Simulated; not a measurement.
How much do the gradients of RbBePO₄ depend on the method?

Cell: a computed structure from the Materials Project (it need not be an observed phase).

Space group Pna2_1 (No. 33); a = 8.6500, b = 8.7391, c = 5.0625 Å.

| site | Wyckoff | site symmetry | x | y | z |
| --- | --- | --- | --- | --- | --- |
| Rb | 4a | 1 | 0.9995 | 0.2921 | 0.5052 |
| Be | 4a | 1 | 0.3223 | 0.4071 | 0.0008 |
| P | 4a | 1 | 0.1863 | 0.0803 | 0.9998 |
| O13 | 4a | 1 | 0.2609 | 0.4588 | 0.2939 |
| O17 | 4a | 1 | 0.0101 | 0.0977 | 0.9961 |
| O21 | 4a | 1 | 0.2429 | 0.0283 | 0.2769 |
| O25 | 4a | 1 | 0.2391 | 0.7353 | 0.4287 |

One atom of each set is listed.

First run. Computed with an electronic-structure code: DFT, PBE, plane waves and PAW, scalar-relativistic, 420 eV cutoff, Γ-centred 3×3×5 k-points, Fermi–Dirac smearing 0.02 eV.

| site | V_zz (10²¹ V/m²) | η |
| --- | --- | --- |
| Rb | 3.21 | 0.67 |
| Be | 0.10 | 0.63 |
| P | 0.47 | 0.37 |
| O13 | 9.74 | 0.15 |
| O17 | 10.44 | 0.02 |
| O21 | 9.67 | 0.16 |
| O25 | 10.29 | 0.10 |

Second run. The same atoms and settings, except that the functional is r2SCAN and the cutoff is 500 eV.

(1) Given the first result, estimate the second.

Results:

(1) 

| site | V_zz | η | change of V_zz |
| --- | --- | --- | --- |
| Rb | 3.39 | 0.66 | +0.18 |
| Be | 0.097 | 0.64 | -0.01 |
| P | 0.44 | 0.30 | -0.03 |
| O13 | 9.88 | 0.13 | +0.14 |
| O17 | 10.53 | 0.02 | +0.09 |
| O21 | 9.78 | 0.15 | +0.11 |
| O25 | 10.36 | 0.10 | +0.07 |

The largest change of V_zz is on Rb, from 3.21 to 3.39. In per cent, |V_zz| changes by +6 on Rb, +1 on O (all sites that start above 0.5).

Without spin–orbit coupling (the program notes it for Rb) the gradients can shift by some per cent, and by up to a factor of two, as the program warns.
For the second run: The largest force is 0.4 eV/Å, so the atoms aren't at the calculated equilibrium and relaxing them would move these values.

Time and hardware: of two timed runs behind this (inputs of 28 atoms), the shorter took 56 s of wall time and the longer 1.7 min, on one thread of Intel Xeon Platinum 8375C (Ice Lake). Launch command: `dft run input.yaml --threads 1 --pin off --max-ram 2560MiB --backend cpu --events-out ev --progress --plain --runs-dir out`. The hosts were shared, so the times are rough. The program was a development build.
